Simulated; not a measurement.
**What a change of settings does: Ba2N**

First run: DFT, PBEsol, PAW with other files of the program's library (source dft), scalar-relativistic.

Command: `dft run input.yaml --threads 1 --pin off --max-ram 3072MiB --backend cpu --events-out ev --progress --plain --runs-dir out` It took 52 s on 1 thread of Arm Neoverse V1, with other jobs on the host, peak memory 0.74 GiB.

```yaml
crystal:
  lattice:
    - [2.0145, 1.1630721173, 7.475]
    - [-2.0145, 1.1630721173, 7.475]
    - [0.0, -2.3261442346, 7.475]
  atoms:
    - { symbol: Ba, position: [0.2185054, 0.2185054, 0.3985054] }
    - { symbol: Ba, position: [0.73353, 0.73353, 0.73353] }
    - { symbol: "N", position: [0.0479646, 0.0479646, -0.1320354] }
kpoints:
  mp_grid: { grid: [7, 7, 7] }
scf:
  occupations: { method: fermi_dirac, width: 0.03 }
hamiltonian:
  xc: pbesol
  pseudopotentials: { kind: paw, source: dft }
output:
  forces: true
  stress: true
  eigenvalues: true
```

The cell is entry 8102920 of the Crystallography Open Database, unrelaxed.

This run: one bond, the shortest of the undistorted cell, set to 1.771 Å, source dft.

It converges in 10 SCF iterations at a pressure of 10.81 GPa, largest force 11.922 eV/Å, cutoff 870 eV.

A second input differs as follows:

```diff
 kpoints:
-  mp_grid: { grid: [7, 7, 7] }
+  mp_grid: { grid: [1, 1, 1] }
 scf:
   occupations: { method: fermi_dirac, width: 0.03 }
+  max_iter: 80
 hamiltonian:
```

Problem. What is wrong with it, and what does the program do?

Solution. The change was made to test one k-point for a small cell. The run converges in 9 SCF iterations at a pressure of 16.44 GPa, largest force 12.145 eV/Å, cutoff 870 eV, free energy -0.40 eV/atom against the first run's. Compare each number with the sound run's before taking it for a property of the system. The log ends:
```
  atom   2  Ba     0.00000000    -0.74074865    -2.13205564
  atom   3  N      0.00000000   -10.12108065     6.71360878
  max |Σ_I F_I| component: 1.05e-4 eV/Å
--- Stress (GPa, compression-positive) ---
       15.924583       0.000000       0.000000
        0.000000      33.381511     -17.574567
        0.000000     -17.574564       0.015446
  P = ⅓ Tr σ = 16.4405 GPa (164.405 kbar)
--- Band table (eV) ---
  k-point 0: bands = ["-21.0350", "-19.9934", "-9.2516", "-6.3519", "-5.8611", "-5.8052", "-4.5591", "-4.3395", "-1.6810", "3.6494", "3.9664", "5.5768", "6.7262", "7.6882", "9.5055", "9.9741", "10.6342"]
```
